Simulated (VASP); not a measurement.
# InP under changes of volume

One of the cells (26.242 Å³/atom); the others are scaled copies at fixed shape and fractional positions:

```
CELL_PARAMETERS angstrom
4.19571 0.00000 0.00000
-2.09786 3.63360 0.00000
0.00000 0.00000 6.88529
ATOMIC_POSITIONS crystal
In 0.33333 0.66667 0.00020
In 0.66667 0.33333 0.50020
P 0.33333 0.66667 0.37480
P 0.66667 0.33333 0.87480
```

Measurements of this composition are mostly on another form, of space group No. 216.

| Item | Value |
| --- | --- |
| Program | VASP 6.6.1 |
| Functional | PBE |
| Potentials or basis | VASP PAW PBE potentials, release 64 (In_d, P) |
| Cutoff | 520 eV |
| k mesh | 7 × 7 × 4 |
| Occupations | fermi-dirac, width 0.05 eV |
| Spin | no spin polarisation |

| volume (Å³/atom) | energy over the lowest point (meV/atom) | pressure (GPa) | gap on the mesh (eV) | largest force (eV/Å) |
| --- | --- | --- | --- | --- |
| 24.184 | 41.94 | 6.5 | 1.00 | 0.016 |
| 24.699 | 23.93 | 4.7 | 0.88 | 0.010 |
| 25.213 | 11.29 | 3.1 | 0.77 | 0.005 |
| 26.242 | 0.00 | 0.4 | 0.54 | 0.004 |
| 26.757 | 0.39 | -0.7 | 0.43 | 0.008 |
| 27.272 | ? | ? | ? | ? |

Q: What does the run at 27.272 Å³/atom give?

A: Energy over the lowest point 4.25 meV/atom; pressure -1.7 GPa; gap on the mesh 0.33 eV; largest force 0.011 eV/Å.

Worked out: A Birch-Murnaghan fit of order 3 (a polynomial in V^(-2/3)) to the other rows has its minimum at 26.44 Å³/atom with B0 = V·E''(V) = 60 GPa and B' = 4.5 at fixed shape and positions, which overstates the stiffness. It gives 4.29 meV/atom at 27.272 Å³/atom, against the run's 4.25, and -dE/dV = -1.7 GPa, against -1.7. A straight line through the other rows of the gap, of slope -5.64 eV per unit of ln V (its deformation potential), extrapolates to 0.32 eV, against the run's 0.33.

Energies are extrapolated to zero smearing.

Caveats: spin-orbit coupling is left out, which moves the levels of the heavy elements; an odd mesh through Γ misses points on the zone boundary, where band edges often lie (some runs).

Run times: 6 timed runs behind this (PBE equation of state; inputs of 4 atoms) took 38 to 46 s of wall time each (median 41 s), on one MPI rank of AMD EPYC 9R45 (Zen 5). Launch command: `mpirun -np 1 vasp_std > vasp.out`. The hosts were shared, so the times are rough.
